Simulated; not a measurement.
ZrS (Fm-3m), clamped-ion strain scan

The calculation used DFT PBEsol, scalar-relativistic, plane waves, PAW. The runs took a 420 eV cutoff, a Γ-centred 20×20×20 mesh and Gaussian smearing (0.15 eV). No spin polarisation. Energies are free energies at this smearing, counted from the undisturbed cell; pressure is positive in compression.

Reference structure (relaxed at this level; it needn't be the usual structure):

```
Zr S
1.0
     0.00000    2.58308    2.58308
     2.58308    0.00000    2.58308
     2.58308    2.58308    0.00000
Zr S
1 1
Direct
  0.00000 0.00000 0.00000
  0.50000 0.50000 0.50000
```

The cell is strained by ε times the Voigt pattern (0, 0, 0, 0, 0, 1) (xx, yy, zz, yz, xz, xy; engineering shear) with fractional coordinates fixed. The cell is metallic on the mesh throughout.

Problem. Over the sampled range (-0.1500 to 0.1312), is the undisturbed cell the lowest point?

Solution. Yes, every other sampled point lies higher.

The scan:

| ε | ΔE (meV/atom) |
| --- | --- |
| -0.1500 | 32.1 |
| -0.0750 | 8.6 |
| 0.0000 | 0.0 |
| 0.0375 | 2.2 |
| 0.0937 | 13.2 |
| 0.1125 | 18.7 |
| 0.1312 | 25.1 |

Timing: 7 of the runs behind this (PBEsol single point; inputs of 2 atoms) needed 5.3 to 20 s of wall time each (median 19 s), on one thread of Intel Xeon 6975P-C (Granite Rapids). The hosts were shared with other jobs. The program was a development build.
